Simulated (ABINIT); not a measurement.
# TiAs (P6_3/mmc) in ABINIT: equation of state

Aim: energy against volume of TiAs in PBEsol, for its equilibrium volume and stiffness.

Program: ABINIT 10.8.3 (patched build). These are calculated values, not measurements. Logs are shortened: lines on timing, memory, paths and dates and some standing lists are left out, and cuts for length are marked. The log counts tension as positive stress, the text compression.

### Step 1. The crystal as given

It takes space group P6_3/mmc (No. 194, hexagonal). The conventional cell has a = 3.680 Å, b = 3.680 Å, c = 6.024 Å, α = 90.00°, β = 90.00°, γ = 120.00°. As (site symmetry -6m2) is surrounded by 6 Ti at 2.60 Å. Around Ti (site symmetry -3m) lie 6 As at 2.60 Å.

The cell is a database's computed one.

### Step 2. Equation of state, PBEsol

Input file run.abi:

```
ndtset 7
scalecart1 3*0.9795861087
scalecart2 3*0.9864848297
scalecart3 3*0.9932883884
scalecart4 3*1.0000000000
scalecart5 3*1.0066227096
scalecart6 3*1.0131594038
scalecart7 3*1.0196128224

pp_dirpath "./"
pseudos "As.upf, Ti.upf"

acell 6.9545464664 6.9545464664 11.3830809715
rprim
     1.0000000000     0.0000000000     0.0000000000
    -0.5000000000     0.8660254038     0.0000000000
     0.0000000000     0.0000000000     1.0000000000
ntypat 2
znucl 33 22
natom 4
typat 1 1 2 2
xred
     0.3333333333     0.6666666667     0.2500000000
     0.6666666667     0.3333333333     0.7500000000
     0.0000000000     0.0000000000     0.0000000000
     0.0000000000     0.0000000000     0.5000000000

ecut 1142.878222 eV

kptopt 1
ngkpt 8 8 5
nshiftk 1
shiftk 0.0 0.0 0.0

ixc -116133

nband 33
occopt 3
tsmear 0.05 eV

nstep 100
tolvrs 1.0e-10

iomode 3
prtwf 0
prtden 0
prteig 0
prtebands 0
enunit 1
```

Potentials or basis: PseudoDojo NC SR PBEsol v0.4.1 standard.

The run is started by

```
> mpirun --bind-to none -np 4 abinit run.abi > log 2>&1
```

run.abo:

```text
.Version 10.8.3 of ABINIT
 DATASET    1 : space group P6_3/m m c (#194); Bravais hP (primitive hexag.)
================================================================================
 Values of the parameters that define the memory need for DATASET  1.
     intxc =       0    ionmov =       0      iscf =       7    lmnmax =       6
     lnmax =       6     mgfft =      72  mpssoang =       3    mqgrid =    3254
     natom =       4  nloc_mem =       1    nspden =       1   nspinor =       1
    nsppol =       1      nsym =      24    n1xccc =    2501    ntypat =       2
    occopt =       3   xclevel =       2
       mpw =        5854          nfft =      115200          nkpt =          30
================================================================================
================================================================================
[... 61 lines left out ...]
 DATASET    7 : space group P6_3/m m c (#194); Bravais hP (primitive hexag.)
================================================================================
 Values of the parameters that define the memory need for DATASET  7.
     intxc =       0    ionmov =       0      iscf =       7    lmnmax =       6
     lnmax =       6     mgfft =      72  mpssoang =       3    mqgrid =    3386
     natom =       4  nloc_mem =       1    nspden =       1   nspinor =       1
    nsppol =       1      nsym =      24    n1xccc =    2501    ntypat =       2
    occopt =       3   xclevel =       2
       mpw =        6596          nfft =      145800          nkpt =          30
================================================================================
================================================================================

--------------------------------------------------------------------------------
------------- Echo of variables that govern the present computation ------------
--------------------------------------------------------------------------------
 -outvars: echo values of preprocessed input variables --------
            acell      6.9545464664E+00  6.9545464664E+00  1.1383080972E+01 Bohr
              amu      7.49215900E+01  4.78800000E+01
             ecut      4.20000000E+01 Hartree
           enunit           1
              ixc     -116133
           jdtset        1    2    3    4    5    6    7
         kptrlatt        8    0    0      0    8    0      0    0    5
          kptrlen1     5.45006169E+01
          kptrlen2     5.48844367E+01
          kptrlen3     5.52629620E+01
          kptrlen4     5.56363717E+01
          kptrlen5     5.60048353E+01
          kptrlen6     5.63685132E+01
          kptrlen7     5.67275580E+01
            natom           4
            nband          33
           ndtset           7
            ngfft1         40      40      72
            ngfft2         45      45      72
            ngfft3         45      45      72
            ngfft4         45      45      72
            ngfft5         45      45      72
            ngfft6         45      45      72
            ngfft7         45      45      72
             nkpt          30
            nstep         100
             nsym          24
           ntypat           2
           occopt           3
           prtden           0
        prtebands           0
           prteig           0
            prtwf           0
            rprim1     9.7958610870E-01  0.0000000000E+00  0.0000000000E+00
                      -4.8979305435E-01  8.4834645534E-01  0.0000000000E+00
                       0.0000000000E+00  0.0000000000E+00  9.7958610870E-01
            rprim2     9.8648482970E-01  0.0000000000E+00  0.0000000000E+00
                      -4.9324241485E-01  8.5432092298E-01  0.0000000000E+00
                       0.0000000000E+00  0.0000000000E+00  9.8648482970E-01
            rprim3     9.9328838840E-01  0.0000000000E+00  0.0000000000E+00
                      -4.9664419420E-01  8.6021297765E-01  0.0000000000E+00
                       0.0000000000E+00  0.0000000000E+00  9.9328838840E-01
            rprim4     1.0000000000E+00  0.0000000000E+00  0.0000000000E+00
                      -5.0000000000E-01  8.6602540380E-01  0.0000000000E+00
                       0.0000000000E+00  0.0000000000E+00  1.0000000000E+00
            rprim5     1.0066227096E+00  0.0000000000E+00  0.0000000000E+00
                      -5.0331135480E-01  8.7176083856E-01  0.0000000000E+00
                       0.0000000000E+00  0.0000000000E+00  1.0066227096E+00
            rprim6     1.0131594038E+00  0.0000000000E+00  0.0000000000E+00
                      -5.0657970190E-01  8.7742178179E-01  0.0000000000E+00
                       0.0000000000E+00  0.0000000000E+00  1.0131594038E+00
            rprim7     1.0196128224E+00  0.0000000000E+00  0.0000000000E+00
                      -5.0980641120E-01  8.8301060624E-01  0.0000000000E+00
                       0.0000000000E+00  0.0000000000E+00  1.0196128224E+00
          spgroup         194
           tolvrs      1.00000000E-10
           tsmear      1.83746611E-03 Hartree
            typat      1  1  2  2
           xangst1     8.1388598189E-17  2.0813826802E+00  1.4751751379E+00
                       1.8025302761E+00  1.0406913401E+00  4.4255254138E+00
                       0.0000000000E+00  0.0000000000E+00  4.9133202105E-16
                       0.0000000000E+00  0.0000000000E+00  2.9503502759E+00
           xangst2    -7.8567810600E-17  2.0960407877E+00  1.4855640375E+00
                       1.8152245694E+00  1.0480203938E+00  4.4566921126E+00
                      -3.3588401864E-16  0.0000000000E+00  4.9479221970E-16
                      -3.3588401864E-16  0.0000000000E+00  2.9711280750E+00
           xangst3     7.4856994981E-17  2.1104966983E+00  1.4958096306E+00
                       1.8277437553E+00  1.0552483491E+00  4.4874288918E+00
                       6.7640106675E-17  0.0000000000E+00 -3.3213645847E-16
                       6.7640106675E-17  0.0000000000E+00  2.9916192612E+00
           xangst4    -2.5859122290E-16  2.1247572437E+00  1.5059167590E+00
                       1.8400937498E+00  1.0623786218E+00  4.5177502769E+00
                      -2.7238859314E-16 -3.5384316205E-16 -5.8516621064E-16
                      -2.7238859314E-16 -3.5384316205E-16  3.0118335179E+00
           xangst5     9.7858271778E-17  2.1388288938E+00  1.5158900084E+00
[... 24 lines left out ...]
                       3.4772732332E+00  2.0076046373E+00  8.5373107286E+00
                      -5.1473984085E-16 -6.6866666779E-16 -1.1058038763E-15
                      -5.1473984085E-16 -6.6866666779E-16  5.6915404857E+00
            xcart5     1.8492533282E-16  4.0418008395E+00  2.8646169528E+00
                       3.5003022040E+00  2.0209004198E+00  8.5938508583E+00
                      -4.5338021167E-16 -5.6091254413E-16 -1.4311636640E-15
                      -4.5338021167E-16 -5.6091254413E-16  5.7292339056E+00
            xcart6    -1.7249995989E-16  4.0680470347E+00  2.8832188826E+00
                       3.5230320758E+00  2.0340235174E+00  8.6496566479E+00
                      -1.9556756635E-16  3.3873296124E-16  3.2010159885E-16
                      -1.9556756635E-16  3.3873296124E-16  5.7664377652E+00
            xcart7    -3.7344723174E-16  4.0939588609E+00  2.9015838292E+00
                       3.5454723756E+00  2.0469794305E+00  8.7047514877E+00
                      -3.9362650645E-16 -6.8178110839E-16  0.0000000000E+00
                      -3.9362650645E-16 -6.8178110839E-16  5.8031676585E+00
             xred      3.3333333333E-01  6.6666666667E-01  2.5000000000E-01
                       6.6666666667E-01  3.3333333333E-01  7.5000000000E-01
                       0.0000000000E+00  0.0000000000E+00  8.3266726847E-17
                       0.0000000000E+00  0.0000000000E+00  5.0000000000E-01
            znucl       33.00000   22.00000

================================================================================

 chkinp: Checking input parameters for consistency, jdtset=   1.

 chkinp: Checking input parameters for consistency, jdtset=   2.
[... 37 lines left out ...]
- pspini: atom type   2  psp file is ./Ti.upf
12 -116133 2 -1 1586                          pspcod,pspxc,lmax,lloc,mmax
     nproj     2     2     2

   4.70456158E+03                                ecore*ucvol(ha*bohr**3)
--------------------------------------------------------------------------------

================================================================================

--- !BeginCycle
iteration_state: {dtset: 1, }
solver: {iscf: 7, nstep: 100, nline: 4, wfoptalg: 0, }
tolerances: {tolvrs: 1.00E-10, }
...
[... 1274 lines left out ...]
-Cartesian components of stress tensor (GPa)         [Pressure= -9.3627E+00 GPa]
- sigma(1 1)=  9.49096329E+00  sigma(3 2)=  0.00000000E+00
- sigma(2 2)=  9.49096327E+00  sigma(3 1)=  0.00000000E+00
- sigma(3 3)=  9.10604041E+00  sigma(2 1)=  0.00000000E+00

== END DATASET(S) ==============================================================
================================================================================

 -outvars: echo values of variables after computation  --------
            acell      6.9545464664E+00  6.9545464664E+00  1.1383080972E+01 Bohr
           etotal1    -3.3060860091E+02
           etotal2    -3.3060959991E+02
           etotal3    -3.3060967736E+02
           etotal4    -3.3060892748E+02
           etotal5    -3.3060743569E+02
           etotal6    -3.3060527864E+02
           etotal7    -3.3060252475E+02
            fcart1     3.1619696093E-28  0.0000000000E+00 -0.0000000000E+00
                      -3.1619696093E-28 -3.6511280101E-28 -0.0000000000E+00
                      -0.0000000000E+00  1.8255640051E-28 -0.0000000000E+00
                      -0.0000000000E+00  1.8255640051E-28 -0.0000000000E+00
            fcart2     2.3548929077E-28 -2.2659967569E-28 -0.0000000000E+00
                      -7.8496430258E-29  3.1723954597E-28 -0.0000000000E+00
                      -7.8496430258E-29 -4.5319935139E-29 -0.0000000000E+00
                      -7.8496430258E-29 -4.5319935139E-29 -0.0000000000E+00
            fcart3    -3.8994609620E-28  1.3511645385E-28 -0.0000000000E+00
                       5.4555910296E-28 -4.4921605671E-29 -0.0000000000E+00
[... 66 lines left out ...]
                       1.8400937498E+00  1.0623786218E+00  4.5177502769E+00
                      -2.7238859314E-16 -3.5384316205E-16 -5.8516621064E-16
                      -2.7238859314E-16 -3.5384316205E-16  3.0118335179E+00
           xangst5     9.7858271778E-17  2.1388288938E+00  1.5158900084E+00
                       1.8522801564E+00  1.0694144469E+00  4.5476700251E+00
                      -2.3991847573E-16 -2.9682213546E-16 -7.5733919553E-16
                      -2.3991847573E-16 -2.9682213546E-16  3.0317800167E+00
           xangst6    -9.1283047595E-17  2.1527177822E+00  1.5257337257E+00
                       1.8643082865E+00  1.0763588911E+00  4.5772011771E+00
                      -1.0348989924E-16  1.7924976355E-16  1.6939047117E-16
                      -1.0348989924E-16  1.7924976355E-16  3.0514674514E+00
           xangst7    -1.9761976438E-16  2.1664297301E+00  1.5354520369E+00
                       1.8761831818E+00  1.0832148651E+00  4.6063561107E+00
                      -2.0829817668E-16 -3.6078302514E-16  0.0000000000E+00
                      -2.0829817668E-16 -3.6078302514E-16  3.0709040738E+00
             xred      3.3333333333E-01  6.6666666667E-01  2.5000000000E-01
                       6.6666666667E-01  3.3333333333E-01  7.5000000000E-01
                       0.0000000000E+00  0.0000000000E+00  8.3266726847E-17
                       0.0000000000E+00  0.0000000000E+00  5.0000000000E-01
 Calculation completed.
```

Run time: 20 min. Hardware: 4 MPI ranks of Arm Neoverse V1, shared host; peak memory 0.64 GiB.

Results:

```
Equilibrium volume                        : 17.16 Å³/atom
Bulk modulus at fixed shape and positions : 130 GPa
Pressure derivative of the bulk modulus   : 4.3
```

Energy against volume, from the lowest point:
| volume (Å³/atom) | energy (meV/atom) |
| --- | --- |
| 16.603 | 7.32 |
| 16.957 | 0.53 |
| 17.310 | 0.00 |
| 17.663 | 5.10 |
| 18.017 | 15.25 |
| 18.370 | 29.92 |
| 18.723 | 48.66 |

Caveat: pressures at fixed basis lie under the slope of the energies; the cell was scaled at fixed shape and fractional positions, which overstates the stiffness of a crystal with free parameters, most of all of layers and chains.
